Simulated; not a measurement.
Theory: DFT PBE, scalar-relativistic, plane waves, PAW. Settings: cutoff 420 eV, Γ-centred meshes spaced at most about 0.3 Å⁻¹ (2π included), Gaussian smearing. No spin polarisation.

These are static total energies at zero pressure.

Problem. Order these relaxed structures of NaCl by energy, lowest first, with the energy over the lowest of them.
A.

```cif
data_structure
_symmetry_space_group_name_H-M 'P4/mmm'
_symmetry_Int_Tables_number 123
_cell_length_a 3.8527
_cell_length_b 3.8527
_cell_length_c 6.2997
_cell_angle_alpha 90.000
_cell_angle_beta 90.000
_cell_angle_gamma 90.000
_cell_volume 93.51
loop_
_atom_site_label
_atom_site_type_symbol
_atom_site_symmetry_multiplicity
_atom_site_Wyckoff_symbol
_atom_site_fract_x
_atom_site_fract_y
_atom_site_fract_z
_atom_site_occupancy
Na1 Na 1 d 0.50000 0.50000 0.50000 1
Cl1 Cl 1 b 0.00000 0.00000 0.50000 1
```

B.

```cif
data_structure
_symmetry_space_group_name_H-M 'I4_1md'
_symmetry_Int_Tables_number 109
_cell_length_a 3.7017
_cell_length_b 3.7017
_cell_length_c 13.6516
_cell_angle_alpha 90.000
_cell_angle_beta 90.000
_cell_angle_gamma 90.000
_cell_volume 187.06
loop_
_atom_site_label
_atom_site_type_symbol
_atom_site_symmetry_multiplicity
_atom_site_Wyckoff_symbol
_atom_site_fract_x
_atom_site_fract_y
_atom_site_fract_z
_atom_site_occupancy
Na1 Na 4 a 0.00000 0.00000 0.79330 1
Cl1 Cl 4 a 0.00000 0.00000 0.20670 1
```

C.

```cif
data_structure
_symmetry_space_group_name_H-M 'Fm-3m'
_symmetry_Int_Tables_number 225
_cell_length_a 5.6956
_cell_length_b 5.6956
_cell_length_c 5.6956
_cell_angle_alpha 90.000
_cell_angle_beta 90.000
_cell_angle_gamma 90.000
_cell_volume 184.76
loop_
_atom_site_label
_atom_site_type_symbol
_atom_site_symmetry_multiplicity
_atom_site_Wyckoff_symbol
_atom_site_fract_x
_atom_site_fract_y
_atom_site_fract_z
_atom_site_occupancy
Na1 Na 4 a 0.00000 0.00000 0.00000 1
Cl1 Cl 4 b 0.50000 0.00000 0.00000 1
```

Solution. C (0 meV/atom), B (81 meV/atom), A (141 meV/atom). Forms: C rock salt type, Fm-3m; B I4_1md; A P4/mmm. Counting Cl atoms around Na (those within 1.25 times the shortest such distance or 1.15 times the sum of covalent radii): C has Na 6; B has Na 6; A has Na 4. Origin: A and B, invented; C, reached from a measured cell (COD), among other starts. Shaken at random and relaxed again, A came back. Shaken at random and relaxed again, B came back.

Weakly bound directions are ill-defined at this level, which has no dispersion term (P4/mmm), and this can change margins and order among such cells. Cells without such a test can be saddle points. Some structure types and database cells were kept out of the candidates from the start, so a known form may be missing.
